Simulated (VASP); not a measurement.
Set up this calculation in VASP 6.6.1, as the native input.

```yaml
Task: relaxation of cell and atoms
Functional: LDA
Potentials_or_basis: VASP PAW LDA potentials, release 64 (Ta_pv, Si, Re)
Cutoff: 600 eV
k_mesh: 8 × 8 × 8
Occupations: methfessel-paxton, width 0.1 eV
Spin: no spin polarisation
Further_INCAR_settings: ALGO = Normal; EDIFF = 1e-07; IBRION = 2; EDIFFG = -0.005; NSW = 90; ISIF = 3
```

The structure of TaReSi lies in POSCAR:

```
TaReSi                                  
1.0
   -3.4521911944      5.7236083779      3.3154171835
    3.4521911944     -5.7236083779      3.3154171835
    3.4521911944      5.7236083779     -3.3154171835
  Ta              Si              Re            
     6     6     6
Direct
     0.9042613632711897    0.4596223980715115    0.9446389651996854
     0.5149834228718327    0.9596223980715116    0.0553610348003148
     0.5005335602997681    0.4641415416455638    0.5363920186542042
     0.9277495229913595    0.9641415416455636    0.4636079813457955
     0.0878004863468776    0.8415749487654779    0.7462255375813995
     0.0953494211840791    0.3415749487654779    0.2537744724186011
     0.4637367575503560    0.2405691995749357    0.7231675679754210
     0.5174016315995149    0.7405691995749357    0.2768324320245790
     0.1743898634331811    0.5112042510815683    0.6722745116128701
     0.8389297394686914    0.5021153518203112    0.3277254883871301
     0.1743898634331811    0.0021153518203111    0.1631856123516126
     0.8389297394686914    0.0112042510815685    0.8368143876483873
     0.7547201517283927    0.2547201517283924    0.5000000000000000
     0.7547201517283927    0.7547201517283927    0.0000000000000000
     0.2502890244699864    0.4117276302708298    0.9070714774285720
     0.5046561528422580    0.3432175370414136    0.0929285225714280
     0.2502890244699864    0.8432175370414137    0.3385613941991567
     0.5046561528422580    0.9117276302708297    0.6614386058008436
```

The cell is a database's computed one.

These files were run (other wordings do the same):

INCAR

```
SYSTEM = TaReSi
PREC = Accurate ; ENCUT = 600
EDIFF = 1E-7 ; ISMEAR = 1
SIGMA = 0.1 ; LREAL = .FALSE.
LASPH = .TRUE. ; NELM = 80
ALGO = Normal ; ISIF = 3
LWAVE = .FALSE. ; LCHARG = .FALSE.
IBRION = 2 ; NSW = 90
EDIFFG = -0.005 ; KPAR = 8
```

KPOINTS

```
Automatic mesh
0
G
  8 8 8
  0 0 0
```

Potentials or basis: VASP PAW LDA potentials, release 64 (Ta_pv, Si, Re).

Command:

```console
$ cat potpaw_LDA.64/Ta_pv/POTCAR potpaw_LDA.64/Si/POTCAR potpaw_LDA.64/Re/POTCAR > POTCAR
$ mpirun -np 8 vasp_std > vasp.out
```

Results of the run:

```
Relaxed volume                         : 14.56 Å³/atom
Relaxed cell                           : a = 7.461 Å, b = 7.461 Å, c = 7.461 Å, α = 124.88°, β = 79.81°, γ = 127.24°
Space group after relaxing (to 0.05 Å) : Ima2 (No. 46)
Energy gained by relaxing              : 0.0 meV/atom
Ionic steps                            : 5
Pressure after relaxing                : 0.0 GPa
Largest force after relaxing           : 0.005 eV/Å
Band gap on the k mesh                 : none (metal or under the smearing width)
```

Run time: 18 min on 8 MPI ranks on Intel(R) Xeon(R) 6975P-C (Granite Rapids), on a shared host, peak memory 1.7 GiB a rank.
